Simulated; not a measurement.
**Relaxation of Li₈Ta₈HO₂₄**

These are results of an electronic-structure code, DFT PBE, scalar-relativistic, plane waves, PAW, not measurements. Run with 420 eV cutoff, 2×2×2 k-mesh, shifted by half a step, Gaussian smearing of 0.01 eV, collinear spin.

What was changed: H interstitial, charge +0, atoms relaxed at the host's cell.

Spin-orbit coupling is left out, which matters for the bands and energies of heavy elements.

In a supercell of 41 atoms the defect feels its periodic images.

Command:

```bash
dft run input.yaml --threads 4 --pin off --max-ram 10240MiB --backend cpu --events-out ev --progress --plain --runs-dir out
```

Input:

```yaml
crystal:
  lattice:
    - [-5.1913846689, -2.997247336, 4.640466396]
    - [5.1913846689, -2.997247336, 4.640466396]
    - [0.0, 5.994494672, 4.640466396]
  atoms:
    - { symbol: Li, position: [0.7180794202, 0.7180794202, 0.7180794202] }
    - { symbol: Li, position: [0.2180794202, 0.2180794202, 0.7180794202] }
    - { symbol: Li, position: [0.2180794202, 0.7180794202, 0.2180794202] }
    - { symbol: Li, position: [0.7180794202, 0.2180794202, 0.2180794202] }
    - { symbol: Li, position: [0.2180794202, 0.2180794202, 0.2180794202], spin: 0.167 }
    - { symbol: Li, position: [0.7180794202, 0.7180794202, 0.2180794202] }
    - { symbol: Li, position: [0.7180794202, 0.2180794202, 0.7180794202] }
    - { symbol: Li, position: [0.2180794202, 0.7180794202, 0.7180794202] }
    - { symbol: Ta, position: [0.0001868261, 0.0001868261, 0.0001868261] }
    - { symbol: Ta, position: [0.5001868261, 0.5001868261, 0.0001868261] }
    - { symbol: Ta, position: [0.5001868261, 0.0001868261, 0.5001868261] }
    - { symbol: Ta, position: [0.0001868261, 0.5001868261, 0.5001868261] }
    - { symbol: Ta, position: [0.5001868261, 0.5001868261, 0.5001868261], spin: 0.167 }
    - { symbol: Ta, position: [0.0001868261, 0.0001868261, 0.5001868261] }
    - { symbol: Ta, position: [0.0001868261, 0.5001868261, 0.0001868261] }
    - { symbol: Ta, position: [0.5001868261, 0.0001868261, 0.0001868261] }
    - { symbol: O, position: [0.2598576503, 0.4559460265, 0.577731087], spin: 0.167 }
    - { symbol: O, position: [0.7598576503, 0.9559460265, 0.577731087] }
    - { symbol: O, position: [0.7598576503, 0.4559460265, 0.077731087] }
    - { symbol: O, position: [0.2598576503, 0.9559460265, 0.077731087] }
    - { symbol: O, position: [0.4559460265, 0.7598576503, 0.577731087] }
    - { symbol: O, position: [0.9559460265, 0.2598576503, 0.577731087] }
    - { symbol: O, position: [0.9559460265, 0.7598576503, 0.077731087] }
    - { symbol: O, position: [0.4559460265, 0.2598576503, 0.077731087] }
    - { symbol: O, position: [0.577731087, 0.4559460265, 0.7598576503] }
    - { symbol: O, position: [0.077731087, 0.9559460265, 0.7598576503] }
    - { symbol: O, position: [0.077731087, 0.4559460265, 0.2598576503] }
    - { symbol: O, position: [0.577731087, 0.9559460265, 0.2598576503] }
    - { symbol: O, position: [0.7598576503, 0.577731087, 0.4559460265] }
    - { symbol: O, position: [0.2598576503, 0.077731087, 0.4559460265] }
    - { symbol: O, position: [0.2598576503, 0.577731087, 0.9559460265] }
    - { symbol: O, position: [0.7598576503, 0.077731087, 0.9559460265] }
    - { symbol: O, position: [0.4559460265, 0.577731087, 0.2598576503], spin: 0.167 }
    - { symbol: O, position: [0.9559460265, 0.077731087, 0.2598576503] }
    - { symbol: O, position: [0.9559460265, 0.577731087, 0.7598576503] }
    - { symbol: O, position: [0.4559460265, 0.077731087, 0.7598576503] }
    - { symbol: O, position: [0.577731087, 0.2598576503, 0.4559460265], spin: 0.167 }
    - { symbol: O, position: [0.077731087, 0.7598576503, 0.4559460265] }
    - { symbol: O, position: [0.077731087, 0.2598576503, 0.9559460265] }
    - { symbol: O, position: [0.577731087, 0.7598576503, 0.9559460265] }
    - { symbol: H, position: [0.375, 0.3541666667, 0.3541666667], spin: 0.167 }
  host:
    lattice:
      - [2.5956923344, 1.498623668, 4.640466396]
      - [-2.5956923344, 1.498623668, 4.640466396]
      - [0.0, -2.997247336, 4.640466396]
    atoms:
      - { symbol: Li, position: [0.7180794202, 0.7180794202, 0.7180794202] }
      - { symbol: Li, position: [0.2180794202, 0.2180794202, 0.2180794202] }
      - { symbol: Ta, position: [0.0001868261, 0.0001868261, 0.0001868261] }
      - { symbol: Ta, position: [0.5001868261, 0.5001868261, 0.5001868261] }
      - { symbol: O, position: [0.7738194631, 0.3816427108, 0.1380725898] }
      - { symbol: O, position: [0.8816427108, 0.2738194631, 0.6380725898] }
      - { symbol: O, position: [0.6380725898, 0.8816427108, 0.2738194631] }
      - { symbol: O, position: [0.2738194631, 0.6380725898, 0.8816427108] }
      - { symbol: O, position: [0.3816427108, 0.1380725898, 0.7738194631] }
      - { symbol: O, position: [0.1380725898, 0.7738194631, 0.3816427108] }
basis:
  ecutwfc: 420
  xc_grid: 2
kpoints:
  mp_grid: { grid: [2, 2, 2], shift: [0.5, 0.5, 0.5] }
hamiltonian:
  xc: pbe
scf:
  occupations: { method: gaussian, width: 0.01 }
output:
  forces: true
  stress: false
  eigenvalues: true
  populations: true
  charged_corrections:
    defect_position: [0.375, 0.35416667, 0.35416667]
    epsilon: [[45.7879, 0.0, 0.0], [0.0, 45.7879, 0.0], [0.0, 0.0, 37.948]]
  write_density: true
  write_potential: true
  elf: true
  volumetric_format: npy
magnetization:
  spin_polarized: true
relax:
  adjacent_minimum: "off"
  f_tol: 0.025
  max_steps: 45
```

F is the free energy.

Steps:

```tsv
step	F − F(1) (eV)	largest force component (eV/Å)
1	0.0000	1.446
2	-0.1908	0.203
3	-0.2161	0.155
4	-0.2249	0.142
5	-0.2327	0.055
6	-0.2335	0.035
7	-0.2339	0.019
```

Relaxed structure:

```
CELL_PARAMETERS angstrom
-5.19138 -2.99725 4.64047
5.19138 -2.99725 4.64047
0.00000 5.99449 4.64047
ATOMIC_POSITIONS crystal
Li 0.71548 0.71500 0.71501
Li 0.21781 0.21845 0.72057
Li 0.21894 0.72060 0.21723
Li 0.72111 0.21733 0.21850
Li 0.21012 0.20960 0.20958
Li 0.71654 0.71803 0.22029
Li 0.71853 0.22041 0.71607
Li 0.22076 0.71607 0.71795
Ta 0.00025 0.99973 0.99975
Ta 0.50203 0.50231 0.99700
Ta 0.50279 0.99701 0.50160
Ta 0.99748 0.50153 0.50214
Ta 0.49598 0.49554 0.49552
Ta 0.00200 0.99998 0.50117
Ta 0.00045 0.50116 0.00140
Ta 0.50170 0.00153 0.00003
O 0.25640 0.46127 0.59101
O 0.76233 0.95181 0.57754
O 0.75964 0.45577 0.07766
O 0.26047 0.95737 0.07683
O 0.45694 0.75813 0.57544
O 0.95851 0.25903 0.57848
O 0.95526 0.76015 0.07870
O 0.45595 0.26192 0.07597
O 0.57592 0.45642 0.75816
O 0.07920 0.95472 0.76016
O 0.07651 0.45541 0.26189
O 0.57898 0.95803 0.25904
O 0.75866 0.57540 0.45639
O 0.26241 0.07593 0.45547
O 0.25954 0.57850 0.95804
O 0.76067 0.07869 0.95471
O 0.46176 0.59100 0.25592
O 0.95786 0.07682 0.25995
O 0.95235 0.57756 0.76182
O 0.45628 0.07764 0.75913
O 0.59152 0.25589 0.46128
O 0.07813 0.75911 0.45580
O 0.07735 0.25996 0.95732
O 0.57804 0.76183 0.95187
H 0.35675 0.35593 0.35618
```

The run converged. Time: 3.7 min on 4 threads of Intel(R) Xeon(R) Platinum 8259CL CPU @ 2.50GHz (Skylake/Cascade Lake), on a shared host, peak memory 2 GiB.